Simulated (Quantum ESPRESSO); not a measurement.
## TiSeS under changes of volume

One of the cells (21.715 Å³/atom); the others are scaled copies at fixed shape and fractional positions:

```
CELL_PARAMETERS angstrom
3.48827 0.00000 0.00000
-1.74413 3.02093 0.00000
0.00000 0.00000 6.18189
ATOMIC_POSITIONS crystal
Se 0.66667 0.33333 0.24321
Ti 0.33333 0.66667 0.98598
S 0.00000 0.00000 0.77081
```

The cell comes from a database or a generator and needn't be the stable form of this composition.

| Item | Value |
| --- | --- |
| Program | Quantum ESPRESSO 7.5 |
| Functional | PBEsol |
| Potentials or basis | GBRV 1.5 PBEsol |
| Cutoff | 612 eV |
| Density cutoff | 4898 eV |
| k mesh | 9 × 9 × 5 |
| Occupations | fermi-dirac, width 0.05 eV |
| Spin | no spin polarisation |

```tsv
volume (Å³/atom)	energy over the lowest point (meV/atom)	pressure (GPa)	largest force (eV/Å)
20.412	4.60	2.7	0.757
20.846	0.00	0.7	0.499
21.280	0.64	-1.1	0.260
21.715	6.01	-2.8	0.160
22.149	15.63	-4.3	0.326
22.583	29.07	-5.6	0.517
23.017	?	?	?
```

What does the run at 23.017 Å³/atom give?

Energy over the lowest point 45.95 meV/atom; pressure -6.8 GPa; largest force 0.694 eV/Å.

Worked out: A Birch-Murnaghan fit of order 3 (a polynomial in V^(-2/3)) to the other rows has its minimum at 21.01 Å³/atom with B0 = V·E''(V) = 90 GPa and B' = 4.1 at fixed shape and positions, which overstates the stiffness. It gives 45.96 meV/atom at 23.017 Å³/atom, against the run's 45.95, and -dE/dV = -6.8 GPa, against -6.8.

Energies are extrapolated to zero smearing.

Caveats: this functional lacks dispersion, which binds the layers, so the pressure and a relaxed spacing across them are unreliable.

Cost: 7 timed runs behind this (PBEsol single point; inputs of 3 atoms) took 35 to 38 s of wall time each (median 36 s), on 2 MPI ranks of Intel Xeon Platinum 8259CL (Skylake/Cascade Lake). Launch command: `OMP_NUM_THREADS=1 mpirun -n 2 pw.x -nk 2 -in pw.in > pw.out`. The hosts were shared with other jobs.
